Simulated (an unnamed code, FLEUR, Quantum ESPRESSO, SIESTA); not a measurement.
**CrBr2: 5 runs at one level of theory**

```
CELL_PARAMETERS angstrom
3.74467 -1.83106 0.00000
3.74467 1.83106 0.00000
-0.72685 0.00000 6.46595
ATOMIC_POSITIONS crystal
Br 0.35423 0.35423 0.76677
Br 0.64577 0.64577 0.23323
Cr 0.00000 0.00000 0.00000
```

The cell is a database's computed one, not the measured one.

Alike in all runs: task band structure; functional PBEsol; k mesh 8 × 8 × 4; occupations fermi-dirac, width 0.05 eV; collinear spin, ferromagnetic start; no spin-orbit coupling. Pressure is positive in compression and, in plane waves, holds the error of the finite cutoff, which the unnamed code's Pulay term estimates and takes out. Gaps are the smaller of the mesh's and the band path's.

```tsv
program and potentials	plane-wave cutoff (eV)	notes	band gap (eV)	pressure (GPa)	net moment per atom (μB)	largest force (eV/Å)
unnamed code, PAW datasets made for the crystal	420	16 valence electrons an atom on average	0.43	-2.37	1.33	0.396
FLEUR, all-electron, FLAPW	-	-	0.41	-	1.33	-
SIESTA, files PseudoDojo sr-pbesol-0.4.1-standard, DZP (energy shift 0.003 Ry; two zetas on semicore shells)	-	atomic basis; 9.33 valence electrons an atom on average	0.36	-2.14	1.33	0.240
unnamed code, all-electron LAPW, scalar-relativistic	-	-	0.43	-2.36	1.33	0.396
Quantum ESPRESSO, GBRV 1.5 PBEsol	612	9.33 valence electrons an atom on average	0.39	-2.33	1.33	0.382
```

Force on atom 2 (Br), eV/Å:

| program and potentials | x | y | z |
| --- | --- | --- | --- |
| unnamed code, PAW datasets made for the crystal | -0.114 | 0.000 | -0.379 |
| SIESTA, files PseudoDojo sr-pbesol-0.4.1-standard, DZP (energy shift 0.003 Ry; two zetas on semicore shells) | -0.033 | 0.000 | -0.237 |
| unnamed code, all-electron LAPW, scalar-relativistic | -0.114 | 0.000 | -0.380 |
| Quantum ESPRESSO, GBRV 1.5 PBEsol | -0.106 | 0.000 | -0.367 |

The band gap spans 0.36 (SIESTA, files PseudoDojo sr-pbesol-0.4.1-standard, DZP (energy shift 0.003 Ry; two zetas on semicore shells)) to 0.43 eV (unnamed code, PAW datasets made for the crystal), with all-electron results at 0.41 to 0.43. The pressure spans -2.37 (unnamed code, PAW datasets made for the crystal) to -2.14 GPa (SIESTA, files PseudoDojo sr-pbesol-0.4.1-standard, DZP (energy shift 0.003 Ry; two zetas on semicore shells)), with all-electron results at -2.36. All agree on the net moment per atom. The state is the one that the start led to, which needn't be the lowest. Spin-orbit coupling, left out here, moves the band edges of heavy atoms. The paths' points differ, which is worth about 0.01 eV. Rows in atomic bases carry the error of their basis and grid, which can be large.

The functional is the same throughout but for its coding, so the spread measures potentials, basis and numerics; runs on potential files found faulty are left out.

Wall-clock times with 3 atoms in the input: PBEsol band structure in the unnamed code (2 runs), 18 to 64 s each on 4 threads. They ran on various AMD EPYC and Intel Xeon processors. The hosts were shared, so the times are rough. The unnamed code was a development build. The version of Quantum ESPRESSO was 7.5.
